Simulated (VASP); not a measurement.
# Ti2C (R-3m) in VASP: further runs

One crystal, Ti2C, is run at these levels: LDA; tasks: single point.

Program: VASP 6.6.1. These are calculated values, not measurements. Logs are shortened: lines on timing, memory, paths and dates and some standing lists are left out, and cuts for length are marked.

### Step 1. The structure

The structure is trigonal, space group R-3m (No. 166). The conventional cell has a = 3.081 Å, b = 3.081 Å, c = 14.441 Å, α = 90.00°, β = 90.00°, γ = 120.00°. Ti (site symmetry 3m) has 3 C at 2.11 Å as nearest neighbours. C (site symmetry -3m) is surrounded by 6 Ti at 2.11 Å.

The cell comes from a database or a generator and needn't be the stable form of this composition.

### Step 2. Single point, LDA

The input, INCAR:

```
PREC = Accurate
ENCUT = 460
EDIFF = 1E-6
ISMEAR = -1
SIGMA = 0.4
LREAL = False
LASPH = True
NELM = 100
ALGO = Normal
ISIF = 2
LWAVE = False
LCHARG = False
NBANDS = 21
ADDGRID = False
```

The input, KPOINTS:

```
regular mesh
0
Gamma
  13 13 13
```

The input, POSCAR:

```
Ti2C
1.0
    1.5406981810      0.8895225095      4.8137698526
   -1.5406981810      0.8895225095      4.8137698526
    0.0000000000     -1.7790450191      4.8137698526
Ti C
2 1
Direct
    0.7545021700      0.7545021700      0.7545021700
    0.2454978300      0.2454978300      0.2454978300
    0.5000000000      0.5000000000      0.5000000000
```

Potentials or basis: VASP PAW LDA potentials, release 64 (Ti_sv, C).

On the command line:

```
$ cat potpaw_LDA.64/Ti_sv/POTCAR potpaw_LDA.64/C/POTCAR > POTCAR
$ mpirun -np 1 vasp_std > vasp.out
```

OUTCAR:

```text
PREC = Accurate
   ENCUT = 460
   EDIFF = 1E-6
   ISMEAR = -1
   LREAL = False
   LASPH = True
   NELM = 100
   ISIF = 2

 Found    231 irreducible k-points:

 Following reciprocal coordinates:
            Coordinates               Weight
  0.000000  0.000000  0.000000      1.000000
  0.076923  0.000000  0.000000      6.000000
  0.153846  0.000000  0.000000      6.000000
  0.230769  0.000000 -0.000000      6.000000
  0.307692  0.000000  0.000000      6.000000
  0.384615  0.000000 -0.000000      6.000000
   k-points           NKPTS =    231   k-points in BZ     NKDIM =    231   number of bands    NBANDS=     21
   number of dos      NEDOS =    301   number of ions     NIONS =      3
   total plane-waves  NPLWV =  46656
   dimension x,y,z NGX =    36 NGY =   36 NGZ =   36
   dimension x,y,z NGXF=    72 NGYF=   72 NGZF=   72
   ions per type =               2   1
   NGX,Y,Z   is equivalent  to a cutoff of  11.66, 11.66, 11.66 a.u.
   NGXF,Y,Z  is equivalent  to a cutoff of  23.32, 23.32, 23.32 a.u.
 SYSTEM =  unknown system
   PREC   = accura    normal or accurate (medium, high low for compatibility)
   ISTART =      0    job   : 0-new  1-cont  2-samecut
   ICHARG =      2    charge: 1-file 2-atom 10-const
   ISPIN  =      1    spin polarized calculation?
   LNONCOLLINEAR =      F non collinear calculations
   LSORBIT =      F    spin-orbit coupling
   LASPH  =      T    aspherical Exc in radial PAW
   ENCUT  =  460.0 eV  33.81 Ry    5.81 a.u.   8.97  8.97  8.97*2*pi/ulx,y,z
   NELM   =    100;   NELMIN=  2; NELMDL= -5     # of ELM steps
   EDIFF  = 0.1E-05   stopping-criterion for ELM
   LREAL  =      F    real-space projection
   EDIFFG = 0.1E-04   stopping-criterion for IOM
   NSW    =      0    number of steps for IOM
   IBRION =     -1    ionic relax: 0-MD 1-quasi-New 2-CG
   NFREE  =      0    steps in history (QN), initial steepest desc. (CG)
   ISIF   =      2    stress and relaxation
   ISYM   =      2    0-nonsym 1-usesym 2-fastsym
   POTIM  = 0.5000    time-step for ionic-motion
   TEBEG  =    0.0;   TEEND  =   0.0 temperature during run
   PSTRESS=    0.0 pullay stress
   NELECT =      28.0000    total number of electrons
   NUPDOWN=      -1.0000    fix difference up-down
   EMIN   =  10.00;   EMAX   =-10.00  energy-range for DOS
   EFERMI =   0.00;   METHOD = LEGACY
   ISMEAR =    -1;   SIGMA  =   0.40  broadening in eV -4-tet -1-fermi 0-gaus
   EFERMI_NEDOS =   21; number of points for ismear=-14 and -15
   IALGO  =     38    algorithm
   IMIX   =      4    mixing-type and parameters
     AMIX     =   0.40;   BMIX     =  1.00
     AMIX_MAG =   1.60;   BMIX_MAG =  1.00
  volume/ion in A,a.u.               =      13.19        89.04
  Fermi-wavevector in a.u.,A,eV,Ry     =   1.458670  2.756487 28.949376  2.127719
  Thomas-Fermi vector in A             =   2.575328
   LORBIT       =      0    0 simple, 1 ext, 2 COOP (PROOUT), +10 PAW based schemes
   GGA     = CA    functional components
   LHFCALC =     F    Hartree Fock is set to
   AEXX    =    0.0000 exact exchange contribution
   IVDW    =     0    specifies the selected vdW correction
   LEPSILON=     F    determine dielectric tensor
   LRPA    =     F    only Hartree local field effects (RPA)
 non-spin polarized calculation
  energy-cutoff  :      460.00
  volume of cell :       39.58
 maximum number of plane-waves:       922
   NGX = 17   NGY = 17   NGZ = 17

 number of electron      27.9999999 magnetization

 Free energy of the ion-electron system (eV)
  ---------------------------------------------------
  ext. energy  EPLUGINS =         0.00000000
  ---------------------------------------------------
  free energy    TOTEN  =       -29.85433702 eV

  energy without entropy =      -28.65549531  energy(sigma->0) =      -29.25491616

 E-fermi :   8.1388     XC(G=0): -12.0876

 val. band max:        8.1317297662   @ k =  -0.2308   0.2308   0.0000
 cond. band min:       8.1391316322   @ k =  -0.0769   0.1538   0.0769
 fundamental gap:      0.0074018660
 Fermi energy:         8.1388336262

 k-point     1 :       0.0000    0.0000    0.0000
  band No.  band energies     occupation
      1     -47.7838      2.00000
      2     -47.6770      2.00000
      3     -24.7324      2.00000
      4     -24.2428      2.00000
      5     -24.2428      2.00000
      6     -24.1638      2.00000
[... 13 lines left out ...]
     20      11.2038      0.00094
     21      12.2608      0.00007

 k-point     2 :       0.0769    0.0000    0.0000
  band No.  band energies     occupation
      1     -47.7797      2.00000
      2     -47.6758      2.00000
      3     -24.7219      2.00000
      4     -24.2633      2.00000
      5     -24.2475      2.00000
      6     -24.1843      2.00000
[... 13 lines left out ...]
     20      11.2430      0.00085
     21      12.3740      0.00005

 k-point     3 :       0.1538    0.0000    0.0000
  band No.  band energies     occupation
      1     -47.7680      2.00000
      2     -47.6728      2.00000
      3     -24.6921      2.00000
      4     -24.3192      2.00000
      5     -24.2606      2.00000
      6     -24.2402      2.00000
[... 13 lines left out ...]
     20      11.3763      0.00061
     21      12.6359      0.00003

 k-point     4 :       0.2308    0.0000   -0.0000
  band No.  band energies     occupation
      1     -47.7506      2.00000
      2     -47.6696      2.00000
      3     -24.6479      2.00000
      4     -24.3966      2.00000
      5     -24.3157      2.00000
      6     -24.2790      2.00000
[... 13 lines left out ...]
     20      11.5151      0.00043
     21      13.0944      0.00001

 k-point     5 :       0.3077    0.0000    0.0000
  band No.  band energies     occupation
      1     -47.7302      2.00000
      2     -47.6678      2.00000
      3     -24.6009      2.00000
      4     -24.4759      2.00000
      5     -24.3875      2.00000
      6     -24.2984      2.00000
[... 13 lines left out ...]
     20      11.5277      0.00042
     21      13.3213      0.00000

 k-point     6 :       0.3846    0.0000   -0.0000
  band No.  band energies     occupation
      1     -47.7102      2.00000
      2     -47.6694      2.00000
      3     -24.5832      2.00000
      4     -24.5298      2.00000
      5     -24.4206      2.00000
      6     -24.3143      2.00000
[... 13 lines left out ...]
     20      11.5196      0.00043
     21      12.6882      0.00002

 [... further k-points ...]

------------------------ aborting loop because EDIFF is reached ----------------------------------------

  FORCE on cell =-STRESS in cart. coord.  units (eV):
  Direction    XX          YY          ZZ          XY          YZ          ZX
  --------------------------------------------------------------------------------------
  -------------------------------------------------------------------------------------
  Total       -1.6601017     -1.6601017     -1.2109583     -0.0000000      0.0000000      0.0000000
  in kB      -67.1945705    -67.1945705    -49.0149642     -0.0000000      0.0000000      0.0000000
  external PRESSURE =     -61.1347017 kB  Pullay stress =       0.0000000 kB

 VOLUME and BASIS-vectors are now :
 -----------------------------------------------------------------------------
  energy-cutoff  :      460.00
  volume of cell :       39.58
      direct lattice vectors                 reciprocal lattice vectors
     1.540698181  0.889522510  4.813769853     0.324528195  0.187366441  0.069245798
    -1.540698181  0.889522510  4.813769853    -0.324528195  0.187366441  0.069245798
     0.000000000 -1.779045019  4.813769853     0.000000000 -0.374732882  0.069245798

 POSITION                                       TOTAL-FORCE (eV/Angst)
 -----------------------------------------------------------------------------------
      0.00000     -0.00000     10.89600         0.000000     -0.000000      0.251727
      0.00000     -0.00000      3.54531         0.000000      0.000000     -0.251727
      0.00000     -0.00000      7.22065         0.000000     -0.000000      0.000000
 -----------------------------------------------------------------------------------
    total drift:                               -0.000000      0.000000     -0.000000

  FREE ENERGIE OF THE ION-ELECTRON SYSTEM (eV)
  ---------------------------------------------------
  free  energy   TOTEN  =       -29.8543370162 eV

  energy  without entropy=      -28.6554953066  energy(sigma->0) =      -29.25491616
```

Run time: 3.7 min. Hardware: 1 thread of Intel Xeon Platinum 8488C (Sapphire Rapids), shared host; peak memory 0.27 GiB.

These settings aren't checked as converged: the numbers below hold their error.

Results:

| Quantity | Value |
| --- | --- |
| Free energy | -29.8543 eV |
| Pressure | -6.1 GPa |
| Largest force | 0.252 eV/Å |
| Band gap on the k mesh | none (metal or under the smearing width) |

Caveat: the cutoff is under 1.25 times the usual one of these potentials, so pressure, stress and relaxed cells hold a basis-set (Pulay) error.

### Step 3. Single point, LDA

Changes to INCAR since step 2:

```diff
@@ -4,3 +4,3 @@
 ISMEAR = -1
-SIGMA = 0.4
+SIGMA = 0.2
 LREAL = False
```

KPOINTS is that of step 2.

POSCAR is that of step 2.

Potentials or basis: VASP PAW LDA potentials, release 64 (Ti_sv, C).

On the command line:

```
$ cat potpaw_LDA.64/Ti_sv/POTCAR potpaw_LDA.64/C/POTCAR > POTCAR
$ mpirun -np 1 vasp_std > vasp.out
```

OUTCAR:

```text
PREC = Accurate
   ENCUT = 460
   EDIFF = 1E-6
   ISMEAR = -1
   LREAL = False
   LASPH = True
   NELM = 100
   ISIF = 2

 Found    231 irreducible k-points:

 Following reciprocal coordinates:
            Coordinates               Weight
  0.000000  0.000000  0.000000      1.000000
  0.076923  0.000000  0.000000      6.000000
  0.153846  0.000000  0.000000      6.000000
  0.230769  0.000000 -0.000000      6.000000
  0.307692  0.000000  0.000000      6.000000
  0.384615  0.000000 -0.000000      6.000000
   k-points           NKPTS =    231   k-points in BZ     NKDIM =    231   number of bands    NBANDS=     21
   number of dos      NEDOS =    301   number of ions     NIONS =      3
[... 221 lines left out ...]
  --------------------------------------------------------------------------------------
  -------------------------------------------------------------------------------------
  Total       -2.1498507     -2.1498507     -1.8337385      0.0000000      0.0000000      0.0000000
  in kB      -87.0177404    -87.0177404    -74.2227267      0.0000000      0.0000000      0.0000000
  external PRESSURE =     -82.7527358 kB  Pullay stress =       0.0000000 kB

 VOLUME and BASIS-vectors are now :
 -----------------------------------------------------------------------------
  energy-cutoff  :      460.00
  volume of cell :       39.58
      direct lattice vectors                 reciprocal lattice vectors
     1.540698181  0.889522510  4.813769853     0.324528195  0.187366441  0.069245798
    -1.540698181  0.889522510  4.813769853    -0.324528195  0.187366441  0.069245798
     0.000000000 -1.779045019  4.813769853     0.000000000 -0.374732882  0.069245798

 POSITION                                       TOTAL-FORCE (eV/Angst)
 -----------------------------------------------------------------------------------
      0.00000     -0.00000     10.89600         0.000000     -0.000000      0.300423
      0.00000     -0.00000      3.54531         0.000000      0.000000     -0.300423
      0.00000     -0.00000      7.22065         0.000000      0.000000      0.000000
 -----------------------------------------------------------------------------------
    total drift:                               -0.000000      0.000000     -0.000000

  FREE ENERGIE OF THE ION-ELECTRON SYSTEM (eV)
  ---------------------------------------------------
  free  energy   TOTEN  =       -29.4153482451 eV

  energy  without entropy=      -29.1409466969  energy(sigma->0) =      -29.27814747
```

stdout:

```text
POSCAR found type information on POSCAR TiC
 POSCAR found :  2 types and       3 ions
 scaLAPACK will be used
 LDA part: xc-table for (Slater(with rela. corr.)+CA(PZ))
 , standard interpolation
 POSCAR, INCAR and KPOINTS ok, starting setup
 FFT: planning ... GRIDC
 FFT: planning ... GRID_SOFT
 FFT: planning ... GRID
 WAVECAR not read
 entering main loop
```

It took 3.9 min on 1 thread of Intel Xeon Platinum 8488C (Sapphire Rapids), shared host; peak memory 0.28 GiB.

The run converged, but some of its settings lie outside the range that counts as converged, so its numbers aren't taken as properties of the crystal.

What came out:

* Free energy: -29.4153 eV
* Pressure: -8.3 GPa
* Largest force: 0.300 eV/Å
* Band gap on the k mesh: none (metal or under the smearing width)

Caveat: the cutoff is under 1.25 times the usual one of these potentials, so pressure, stress and relaxed cells hold a basis-set (Pulay) error.

### Step 4. Single point, LDA

Changes to INCAR since step 3:

```diff
@@ -4,3 +4,3 @@
 ISMEAR = -1
-SIGMA = 0.2
+SIGMA = 0.1
 LREAL = False
```

KPOINTS is that of step 3.

POSCAR is that of step 3.

On the command line:

```
$ cat potpaw_LDA.64/Ti_sv/POTCAR potpaw_LDA.64/C/POTCAR > POTCAR
$ mpirun -np 1 vasp_std > vasp.out
```

It took 3.6 min on 1 thread of Intel Xeon Platinum 8488C (Sapphire Rapids), shared host; peak memory 0.27 GiB.

The run converged, but some of its settings lie outside the range that counts as converged, so its numbers aren't taken as properties of the crystal.

Results:

* Free energy: -29.3173 eV
* Pressure: -8.9 GPa
* Largest force: 0.329 eV/Å
* Band gap on the k mesh: none (metal or under the smearing width)

Caveat: the cutoff is under 1.25 times the usual one of these potentials, so pressure, stress and relaxed cells hold a basis-set (Pulay) error.

### Step 5. Single point, LDA

Changes to INCAR since step 4:

```diff
@@ -4,3 +4,3 @@
 ISMEAR = -1
-SIGMA = 0.1
+SIGMA = 0.05
 LREAL = False
```

KPOINTS is that of step 4.

POSCAR is that of step 4.

On the command line:

```
$ cat potpaw_LDA.64/Ti_sv/POTCAR potpaw_LDA.64/C/POTCAR > POTCAR
$ mpirun -np 1 vasp_std > vasp.out
```

Run time: 3.6 min. Hardware: 1 thread of Intel Xeon Platinum 8488C (Sapphire Rapids), shared host; peak memory 0.27 GiB.

The run converged, but some of its settings lie outside the range that counts as converged, so its numbers aren't taken as properties of the crystal.

What came out:

- Free energy: -29.2943 eV
- Pressure: -9.1 GPa
- Largest force: 0.340 eV/Å
- Band gap on the k mesh: none (metal or under the smearing width)

Caveat: the cutoff is under 1.25 times the usual one of these potentials, so pressure, stress and relaxed cells hold a basis-set (Pulay) error.

### Step 6. For comparison

An earlier run on the cell as given: functional PBE; potentials or basis VASP PAW PBE potentials, release 64 (Ti_sv, C); cutoff 520 eV; k mesh 10 × 10 × 10; occupations fermi-dirac, width 0.05 eV; no spin polarisation.

- Pressure: 0.7 GPa
- Largest force: 0.043 eV/Å
- Band gap on the k mesh: none (metal or under the smearing width)
